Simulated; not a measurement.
Mn3Si:

```
Mn Si
1.0
     0.00000    2.86100    2.86100
     2.86100    0.00000    2.86100
     2.86100    2.86100    0.00000
Mn Si
3 1
Direct
  0.75000 0.75000 0.75000
  0.25000 0.25000 0.25000
  0.50000 0.50000 0.50000
  0.00000 0.00000 0.00000
```

Alike in all runs: program unnamed; functional r2SCAN; potentials or basis all-electron LAPW, scalar-relativistic; cutoff 282 eV (chosen from the basis error); basis error allowed 0.002 eV/atom; k mesh 6 × 6 × 6; occupations fermi-dirac, width 0.05 eV.

The same cell was started in several ways:

| start | free energy over the lowest (meV/atom) | net moment (μB) | site or absolute moments (μB) | gap |
| --- | --- | --- | --- | --- |
| no spin polarisation | 384.0 | - | - | none (metal or under the smearing width) |
| collinear spin, ferrimagnetic start of up to 4 μB | 120.8 | 3.34 | Mn +2.32, -0.74, +1.81; Si -0.03 | none (metal or under the smearing width) |
| collinear spin, ferromagnetic start of up to 4 μB | 0.0 | 1.00 | Mn -2.01, -0.42, +3.32; Si +0.08 | none (metal or under the smearing width) |
| collinear spin, random start of up to 3.35 μB | 0.0 | 1.00 | Mn -0.42, -2.01, +3.32; Si +0.08 | none (metal or under the smearing width) |

The spin-polarised runs without a constraint all converged, yet they end up to 121 meV/atom apart: a converged run can sit in a state that isn't the lowest. Allowing spin polarisation gains 384 meV/atom. A still lower state may exist.

Caveats: the k mesh is thin for a metal, which can move the energy by tens of meV per atom; the starting moments weren't kept (some runs).

Timing: 4 timed runs behind this (r2SCAN single point; inputs of 4 atoms) took 5.4 s to 3.8 min of wall time each, on 4 threads of Arm Neoverse V2. Launch command: `dft run input.yaml --threads 4 --pin off --max-ram 12288MiB --backend cpu --events-out ev --progress --plain --runs-dir out`. The hosts were shared with other jobs. The program was a development build.
